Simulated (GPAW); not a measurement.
CsBr:

```
Cs Br
1.0
     4.32562    0.00000    0.00000
     0.00000    4.32562    0.00000
     0.00000    0.00000    4.32562
Cs Br
1 1
Direct
  0.00000 0.00000 0.00000
  0.50000 0.50000 0.50000
```

The cell comes from a database or a generator and needn't be the stable form of this composition.

| Property | Result |
| --- | --- |
| Program | GPAW 26.7.0 |
| Task | relaxation of cell and atoms |
| Functional | PBEsol |
| Potentials or basis | PAW data sets generated in the run's folder for this functional |
| Cutoff | 600 eV |
| Basis | pw |
| k mesh | 6 × 6 × 6 |
| Occupations | fermi-dirac, width 0.05 eV |
| Spin | no spin polarisation |

At the start: pressure -0.7 GPa; volume 40.47 Å³/atom.

How do energy, volume and symmetry change on relaxing?

Over 3 steps the energy falls by 5.1 meV/atom and the volume is 38.12 Å³/atom (-5.8 %); space group Pm-3m (No. 221, to 0.05 Å).

The path:
```
step  energy change (eV)  largest force (eV/Å)  pressure (GPa)  volume (Å³)
   1              0.0000                0.0000           -0.75        80.94
   2             -0.0015                0.0000           -0.70        80.61
   3             -0.0103                0.0000            0.08        76.25
```

Final structure:
```
Cs Br
1.0
     4.24044    0.00000    0.00000
     0.00000    4.24044    0.00000
     0.00000    0.00000    4.24044
Cs Br
1 1
Direct
  0.00000 0.00000 0.00000
  0.50000 0.50000 0.50000
```

Caveat: the real-space grid changes only in steps as the cell moves.

Cost: the PBEsol cell relaxation behind this (2 atoms in its input) took 24 s of wall time on one thread of Intel Xeon 6975P-C (Granite Rapids). The host was shared with other jobs.
